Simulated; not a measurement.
# ZnIn2O4: ¹¹⁵In NMR of the central transition

Cell: a Materials Project structure (computed, not necessarily an observed phase), taken as it stands.

```cif
data_ZnIn2O4
_symmetry_space_group_name_H-M 'Fd-3m:1'
_symmetry_Int_Tables_number 227
_cell_length_a 9.0552
_cell_length_b 9.0552
_cell_length_c 9.0552
_cell_angle_alpha 90.000
_cell_angle_beta 90.000
_cell_angle_gamma 90.000
loop_
_atom_site_label
_atom_site_type_symbol
_atom_site_symmetry_multiplicity
_atom_site_Wyckoff_symbol
_atom_site_fract_x
_atom_site_fract_y
_atom_site_fract_z
Zn Zn 8 a 0.7500 0.7500 0.2500
In In 16 d 0.3750 0.3750 0.6250
O O 32 e 0.8811 0.8811 0.3811
```

One atom of each set is listed; the run and its k-mesh use a cell of 14 atoms with edges of 6.40, 6.40, 6.40 Å.

All values are calculated (DFT, r2SCAN, plane waves and PAW, scalar-relativistic, 500 eV cutoff, Γ-centred 5×5×5 k-points, Fermi–Dirac smearing 0.02 eV), not measured.

¹¹⁵In has I = 9/2 and Q = 772.0 mb (Pyykkö 2018); at 7.05 T its Larmor frequency is ν₀ = 66.2 MHz (from the bare nuclear moment; shielding lowers the observed one by a per cent or two). Only the quadrupole interaction is simulated: positions count from each site's isotropic chemical shift, and J coupling is left out, as are shift anisotropy and dipolar coupling, which fast spinning averages.

Question: Give C_Q, η, the quadrupolar product P_Q = |C_Q|(1 + η²/3)^½, the second-order isotropic shift and the breadth of the pattern (fast magic-angle spinning) for each In site.

Answer: 

```csv
site,first shell,C_Q (MHz),η,P_Q (MHz),δ_QIS (ppm),breadth (kHz)
In,6 O at 2.21 Å,-20.8,0.00,20.8,-137,19.4
```

δ_QIS = −(ν_Q²/30ν₀²)[I(I+1) − 3/4](1 + η²/3) × 10⁶ ppm with ν_Q = 3|C_Q|/[2I(2I−1)]; it falls as 1/B₀² in ppm, and the breadth as 1/B₀ in kHz.

The broadest static pattern spans 47 kHz. The table holds for spinning faster than that; slower spinning leaves sidebands.

An axis of threefold or higher order runs through In, so V_zz lies along it and η is zero.

At this cell the r2SCAN pressure is -7 GPa, so with r2SCAN the cell would shrink if it were relaxed. The entry's cell may itself be off. Without spin–orbit coupling (the program notes it for In) the gradients can shift by some per cent, and by up to a factor of two, as the program warns.

Hardware: 1 thread of Intel Xeon Platinum 8259CL CPU @ 2.50GHz (Skylake/Cascade Lake) (x86_64; 32 cores open to the job, memory cap 2.5 GiB, no GPU), a shared host with a load of 0.7 a core. Wall time 36 s, CPU time 36 s, peak memory 1.1 GiB.
